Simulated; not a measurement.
Input and command of a calculation (plane waves; scalar-relativistic PAW potentials unless the input names others):

```yaml
crystal:
  lattice:
    - [0.0, 2.38402737, 2.38402737]
    - [2.38402737, 0.0, 2.38402737]
    - [2.38402737, 2.38402737, 0.0]
  atoms:
    - { symbol: In, position: [0.0, 0.0, 0.0] }
    - { symbol: P, position: [0.75, 0.75, 0.7559320358] }
basis:
  ecutwfc: 420
kpoints:
  mp_grid: { grid: [10, 10, 10] }
hamiltonian:
  xc: pbe
scf:
  occupations: { method: gaussian, width: 0.05 }
  max_iter: 50
output:
  forces: true
  eigenvalues: true
  stress: true
```

```bash
dft run input.yaml --threads 1 --pin off --max-ram 2560MiB --backend cpu --events-out ev --progress --plain --runs-dir out
```

Abridged log:
```
Pseudopotentials: kind: paw
Pseudopotential: In, paw, valence charge 13, recommended cutoff 420 eV (normal)
Pseudopotential: P, paw, valence charge 5, recommended cutoff 420 eV (normal)
Functional definition: PBE
Crystal: 2 atoms, lattice volume = 27.100 Å³
Basis set: ecut = 420 eV, 531 PW (Γ), exchange–correlation on 48×48×48 points (8 copies of the dense FFT grid, shifted against one another)
Bands: 13, of which v1, the nominal top of the filled ones, is band 9 counted from 1 (8 counted from 0)
Symmetry: 2 space group operations
Space group: Cm (ITA 8), of the structure as read, at distance tolerance 3.0e-5 Å
k-points: 282 of 1000 (time reversal used)
Initial density: superposition of atomic densities (neutral atoms: chi_scale 0, normalization atom), corrected by the library's trained network
Initial wavefunctions: pseudopotential atomic-orbital guess
Functional: x = pbe(κ = 0.804, μ = 0.21951497), c = pbe(β = 0.06672455)
SCF iter   1: F=—  HF=-6346.223480 eV  |F-HF|=—  |Δ(HF+E_count)|=         —  Δρ=2.81e-3  dr2=1.24e-3  ethr=1.77e-3  ⟨swp⟩=7.8  Hψ=29537  notcnv=0
SCF iter   2: F=—  HF=-6346.223904 eV  |F-HF|=—  |Δ(HF+E_count)|=   4.24e-4  Δρ=1.50e-3  dr2=3.01e-4  ethr=6.90e-6  ⟨swp⟩=2.4  Hψ=8387  notcnv=0
SCF iter   3: F=—  HF=-6346.224004 eV  |F-HF|=—  |Δ(HF+E_count)|=   9.98e-5  Δρ=4.24e-4  dr2=3.45e-5  ethr=1.67e-6  ⟨swp⟩=2.5  Hψ=5048  notcnv=0
SCF iter   4: F=—  HF=-6346.224012 eV  |F-HF|=—  |Δ(HF+E_count)|=   8.55e-6  Δρ=1.08e-4  dr2=2.55e-6  ethr=1.91e-7  ⟨swp⟩=2.1  Hψ=5201  notcnv=0
SCF iter   5: F=—  HF=-6346.224012 eV  |F-HF|=—  |Δ(HF+E_count)|=   8.50e-7  Δρ=2.85e-5  dr2=1.78e-7  ethr=1.42e-8  ⟨swp⟩=2.7  Hψ=6339  notcnv=0
SCF iter   6: F=-6346.224012 eV  HF=-6346.224012 eV  |F-HF|=1.33e-8  |Δ(HF+E_count)|=   4.17e-8  Δρ=6.56e-6  dr2=1.55e-8  ethr=5.56e-10  ⟨swp⟩=7.1  Hψ=19158  notcnv=0
SCF 1 converged in 6 iterations: F = -6346.224012 eV  dr2 = 1.55e-8
SCF converged after 6 iterations
Free energy (F): -6346.224012 eV
Harris-Foulkes:  -6346.224012 eV  (|F-HF|=1.33e-8)
Internal energy: -6346.223904 eV  (E = F + TS)
E sigma→0 (E₀):  -6346.223958 eV
Entropy (-TS):   -0.000108 eV (-0.054 meV/atom)
Fermi energy:    18.519782 eV
--- Forces (eV/Å), atoms counted from 1 ---
  atom   1  In     0.50605004     0.50605004     0.02781530
  atom   2  P     -0.50605580    -0.50605580    -0.02781463
--- Stress (GPa, compression-positive) ---
      174.766229       0.100659       5.127181
        0.100659     174.766229       5.127181
        5.127181       5.127181     174.869942
  P = ⅓ Tr σ = 174.8008 GPa (1748.008 kbar)
```

Q: The run was meant for a cell not far from equilibrium. Find the fault.

A: The fault is a lattice far too small (lattice vectors times 0.800). Setting it back cures it. The run converged all the same, with an energy at zero smearing 3.9 eV/atom above the reference's, pressure 174.80 GPa, largest force 0.716 eV/Å, gap on the mesh 0.08 eV, so convergence alone doesn't show that an input is right. A reference run of the cell with lattice vectors 0.0000 2.9800 2.9800; 2.9800 0.0000 2.9800; 2.9800 2.9800 0.0000 Å and the atoms in their places converged with pressure -0.01 GPa, largest force 0.181 eV/Å, gap on the mesh 0.40 eV.

The run took 5 s on 1 thread of Intel(R) Xeon(R) 6975P-C (Granite Rapids), with other jobs on the host, peak memory 0.44 GiB.